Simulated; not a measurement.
**Pressure series of Na2Te (Fm-3m)**

```
CELL_PARAMETERS angstrom
3.62268 3.62268 0.00000
-3.62268 3.62268 0.00000
0.00000 3.62268 3.62268
ATOMIC_POSITIONS crystal
Na 0.25000 0.75000 0.50000
Na 0.75000 0.25000 0.50000
Te 0.00000 0.00000 0.00000
```

This is the zero-pressure cell under PBEsol. Cell and atoms are relaxed by PAW (default files of the program, cutoff 420 eV, stress met within about 0.05 GPa) at each pressure, in this structure whether or not another phase would take over; P is the pressure reached, less that of this cell (which was relaxed on a denser, smeared mesh). Levels come from PBEsol, all-electron LAPW, scalar-relativistic; k mesh 6×6×6, fixed occupations, basis error target 0.5 meV/atom. Conduction levels are in eV over the valence top (at Γ), at fixed fractional wave vectors. Zone-centre phonons come from finite displacements by PAW, without the LO-TO term.

```
P (GPa)    V/V₀      Γ      X      L  T1u TO (cm⁻¹)  T2g (cm⁻¹)
  -1.99  1.1379  1.714  2.961  3.149          102.9       129.5
   0.00  1.0000  2.020  2.937  3.480          136.9       156.2
   1.98  0.9212  2.242  2.900  3.705          159.8       175.1
   3.99  0.8657  2.424  2.861  3.884          177.9       190.5
   6.98  0.8057  2.652  2.802  4.102          200.0       209.8
   9.97       ?      ?      ?      ?              ?           ?
  14.94  0.7065  3.116  2.656  4.532          243.5       248.9
```

Question: Fit the third-order Birch-Murnaghan equation to the rows shown.

Answer: With f = [(V₀/V)^(2/3) − 1]/2, the normalised pressure F = P/[3f(1 + 2f)^(5/2)] is 19.9 GPa at f = -0.0413, 20.5 GPa at f = 0.0281, 20.7 GPa at f = 0.0504, 21.0 GPa at f = 0.0775, 21.4 GPa at f = 0.1303. The line F = B₀[1 + (3/2)(B′ − 4)f] gives B₀ = 20.3 GPa and B′ = 4.3.

Question: What are the volume deformation potentials and pressure coefficients of these levels at zero pressure?

Answer: 

| level | dE/dlnV (eV) | dE/dP = −(dE/dlnV)/B₀ (meV/GPa) | mean slope up to 2.0 GPa (meV/GPa) |
| --- | --- | --- | --- |
| Γ | -2.57 | 126.6 | 111.4 |
| X | 0.34 | -16.7 | -18.3 |
| L | -2.67 | 131.5 | 113.4 |

dE/dlnV is the slope of a cubic fit in ln V at V₀. The last column is read from two rows and shows how the slope bends with pressure.

Question: What mode Grüneisen parameters follow?

Answer: γ = −d ln ω/d ln V at V₀ from a quadratic fit in ln V: T1u 2.02, T2g 1.41.

Question: Fill the row at 9.97 GPa.

Answer: The fits give V/V₀ = 0.7612 and Γ = 2.844 eV. Computed: V/V₀ = 0.7612, Γ = 2.845, X = 2.745, L = 4.282, T1u TO (cm⁻¹) = 218.3, T2g (cm⁻¹) = 226.0.

Question: Where does the lowest conduction level change its place?

Answer: From Γ to X near 8.8 GPa, by linear interpolation between the computed rows. Errors in the spacing of the valleys shift these pressures.

Caveats: no other phase was computed; many crystals of this kind change structure within this range, and rows or crossings beyond such a change describe a metastable lattice; no spin-orbit coupling on heavy atoms; the frozen-core PAW files of the relaxations were fitted under PBE, their cores solved anew for this functional; semilocal gaps are low, and the spacing of valleys can be off by tenths of an eV; levels are read at fixed fractional k, so an edge that moves off these points is missed.

Time and hardware: 21 timed runs behind this took 7.5 to 18 s of wall time each (median 8.9 s), on one thread of Arm Neoverse V1. For example: PBEsol relaxation (7 runs, 3 atoms), 7.5 to 17 s each; PBEsol phonon run (7 runs), 10 to 18 s each. Launch command: `dft run input.yaml --threads 1 --pin off --max-ram 3072MiB --backend cpu --events-out ev --progress --plain --runs-dir out`. This isn't a like-for-like benchmark. The hosts were shared, so the times are rough. The program was a development build.
